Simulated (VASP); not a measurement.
**ScAs under changes of volume**

One of the cells (20.799 Å³/atom); the others are scaled copies at fixed shape and fractional positions:

```xyz
2
Lattice="0.0000 2.7501 2.7501 2.7501 0.0000 2.7501 2.7501 2.7501 0.0000" Properties=species:S:1:pos:R:3 pbc="T T T"
As    2.7501    2.7501    2.7501
Sc    0.0000    0.0000    0.0000
```

* Program: VASP 6.6.1
* Functional: PBE
* Potentials or basis: VASP PAW PBE potentials, release 64 (As, Sc_sv)
* Cutoff: 520 eV
* k mesh: 8 × 8 × 8
* Occupations: fermi-dirac, width 0.05 eV
* Spin: no spin polarisation

```tsv
volume (Å³/atom)	energy over the lowest point (meV/atom)	pressure (GPa)
19.168	33.98	7.6
19.576	17.56	5.3
19.983	6.76	3.2
20.799	0.00	-0.5
21.207	?	?
21.615	10.06	-3.5
```

Task: What does the run at 21.207 Å³/atom give?

Result: Energy over the lowest point 3.13 meV/atom; pressure -2.0 GPa.

Worked out: A Birch-Murnaghan fit of order 3 (a polynomial in V^(-2/3)) to the other rows has its minimum at 20.69 Å³/atom with B0 = V·E''(V) = 86 GPa and B' = 3.9. It gives 3.12 meV/atom at 21.207 Å³/atom, against the run's 3.13, and -dE/dV = -2.0 GPa, against -2.0.

Energies are extrapolated to zero smearing.

Cost: 6 timed runs behind this (PBE equation of state; inputs of 2 atoms) took 17 to 28 s of wall time each (median 26 s), on one MPI rank of Intel Xeon Platinum 8488C (Sapphire Rapids). Launch command: `mpirun -np 1 vasp_std > vasp.out`. The hosts were shared, so the times are rough.
